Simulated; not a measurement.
Runs of the program on PbO (Litharge). Symmetry: P4/nmm, No. 129, tetragonal system. Conventional cell: a = 3.990 Å, b = 3.990 Å, c = 5.010 Å, α = 90.00°, β = 90.00°, γ = 90.00°. Pb (site symmetry 4mm) has 4 O at 2.33 Å as nearest neighbours. O (site symmetry -4m2) is surrounded by 4 Pb at 2.33 Å.

```tsv
task	level	potentials or basis	k mesh	cutoff (eV)	phonons	basis error allowed	gap on the mesh (eV)	pressure (GPa)	largest force (eV/Å)
band structure	PBEsol	all-electron LAPW, scalar-relativistic	5 × 5 × 4	294	-	0.002 eV/atom	-	-0.9	0.33
single point	PBE	all-electron LAPW, scalar-relativistic	7 × 7 × 6	318	-	0.001 eV/atom	1.41	3.0	0.01
band structure	PBEsol	all-electron LAPW, scalar-relativistic	7 × 7 × 6	294	-	0.002 eV/atom	1.36	-0.9	0.33
phonons	PBEsol	all-electron PAW datasets made for the crystal	7 × 7 × 6	360	method dfpt	-	1.36	-	-
band structure	PBEsol	all-electron PAW datasets made for the crystal	7 × 7 × 6	320	-	-	1.36	-0.9	0.33
phonons	PBE	all-electron LAPW, scalar-relativistic	7 × 7 × 6	314	-	0.002 eV/atom	1.41	-	0.01
band structure	LDA	all-electron LAPW, scalar-relativistic	7 × 7 × 6	294	-	0.002 eV/atom	1.38	(a)	0.60
```

Alike in all rows: no spin polarisation; cell as given; smearing fermi-dirac 0.05 eV.

Question: Fill in the values left out.

Answer: (a) -3.6.

Caveats: spin-orbit coupling is left out, which as a rule narrows the gap of such compounds by several tenths of an eV (some runs); an odd mesh through Γ misses points on the zone boundary, where band edges often lie (some runs); the mesh misses the band edges, which the band path finds closer together (some runs); the program warned that the printed levels may be off, so bands, gaps and densities of states are rough (some runs).

A k mesh can miss the band edges, and the runs leave out spin-orbit coupling on Pb.

Not every run made on this cell is shown here.

Wall-clock times: LDA band structure (4 atoms), 15 s; PBEsol band structure (3 runs, 4 atoms), 18 to 53 s each; PBE single point (4 atoms), 30 s; PBE phonon run, 6.3 min; PBEsol phonon run, 6.4 min. They ran on 2 threads of various AMD EPYC, Arm Neoverse and Intel Xeon processors. Launch command of the longest: `dft run input.yaml --threads 2 --pin off --max-ram 6144MiB --backend cpu --events-out ev --progress --plain --runs-dir out`. The times give a sense of scale, and aren't a controlled comparison. The hosts were shared, so the times are rough. The program was a development build.
